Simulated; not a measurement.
Structure: a 5-atom cell of SiF4 started from a crystallographic database, at its r2SCAN+rVV10 minimum. Space group I-43m (No. 217), cubic; conventional cell a = 5.242 Å, 14.40 Å³ an atom. Si has 4 F at 1.56 Å; F has 1 Si at 1.56 Å.

```cif
data_structure
_symmetry_space_group_name_H-M 'I-43m'
_symmetry_Int_Tables_number 217
_cell_length_a 5.2415
_cell_length_b 5.2415
_cell_length_c 5.2415
_cell_angle_alpha 90.000
_cell_angle_beta 90.000
_cell_angle_gamma 90.000
_cell_volume 144.00
loop_
_atom_site_label
_atom_site_type_symbol
_atom_site_symmetry_multiplicity
_atom_site_Wyckoff_symbol
_atom_site_fract_x
_atom_site_fract_y
_atom_site_fract_z
_atom_site_occupancy
Si1 Si 2 a 0.00000 0.00000 0.00000 1
F1 F 8 c 0.17198 0.17198 0.17198 1
```

5 runs of a PAW code on this cell differ in the functional (and in the settings that go with it). Levels are in eV from each run's valence top; v1 is the last filled band, c1 the first empty one.

Run A, mean stress +0.6 GPa (compression positive):
```
point     v4     v3     v2     v1     c1     c2
    Γ  -0.84  -0.80  -0.80  -0.80   8.89  15.43
    H  -1.67   0.00   0.00   0.00  13.34  13.34
    N  -0.96  -0.54  -0.34  -0.17  11.59  12.76
    P  -1.25  -0.36  -0.36  -0.36  12.15  13.66
```

Run B, mean stress +1.0 GPa (compression positive):
```
point     v4     v3     v2     v1     c1     c2
    Γ  -0.83  -0.83  -0.83  -0.83  10.31  16.91
    H  -1.72   0.00   0.00   0.00  14.75  14.75
    N  -0.96  -0.56  -0.36  -0.18  13.08  14.20
    P  -1.26  -0.38  -0.38  -0.38  13.68  15.10
```

Run C, mean stress +4.9 GPa (compression positive):
```
point     v4     v3     v2     v1     c1     c2
    Γ  -0.85  -0.80  -0.80  -0.80   7.96  14.21
    H  -1.68   0.00   0.00   0.00  12.22  12.22
    N  -0.96  -0.54  -0.34  -0.17  10.51  11.80
    P  -1.26  -0.36  -0.36  -0.36  10.99  12.65
```

Run D, mean stress +1.0 GPa (compression positive):
```
point     v4     v3     v2     v1     c1     c2
    Γ  -0.83  -0.83  -0.83  -0.83  11.10  17.71
    H  -1.73   0.00   0.00   0.00  15.54  15.54
    N  -0.96  -0.56  -0.36  -0.18  13.87  15.00
    P  -1.26  -0.38  -0.38  -0.38  14.47  15.89
```

Run E, mean stress -3.5 GPa (compression positive):
```
point     v4     v3     v2     v1     c1     c2
    Γ  -0.87  -0.81  -0.81  -0.81  15.17  22.18
    H  -1.77   0.00   0.00   0.00  19.82  19.82
    N  -0.95  -0.58  -0.38  -0.19  18.18  19.09
    P  -1.25  -0.40  -0.40  -0.40  18.96  20.03
```

**Question.** Match the runs to PBE, r2SCAN, HSE06, DDH-PBE0, PBE0.

**Answer.** A is r2SCAN, B is HSE06, C is PBE, D is PBE0, E is DDH-PBE0. In order of the gap: PBE 7.96, r2SCAN 8.89, HSE06 10.31, PBE0 11.10, DDH-PBE0 15.17 eV.

Calculated for a static, non-magnetic cell.

The stress of a hybrid is loosely converged in these runs.

The meshes of the hybrids are coarse, so their gaps aren't converged to the digits shown.

Run times: 8 timed runs behind this (inputs of 5 atoms) needed 4 to 43 s of wall time each (median 13 s), on 2 threads of AMD EPYC 7R13 (Zen 3), plus one NVIDIA H100 GPU for 3 of the runs. For example: PBE band structure, 4 s on 2 threads; r2SCAN single point, 5.3 s on 2 threads; PBE0 single point, 12 s on one NVIDIA H100 GPU, with 2 threads; HSE06 single point, 22 s on one NVIDIA H100 GPU, with 2 threads; r2SCAN+rVV10 relaxation, 43 s on 2 threads. Launch command of the longest: `dft run input.yaml --threads 2 --pin off --max-ram 29491MiB --backend cpu --events-out ev --progress --plain --runs-dir out`. This isn't a like-for-like benchmark. The hosts were shared, and the program was a development build.
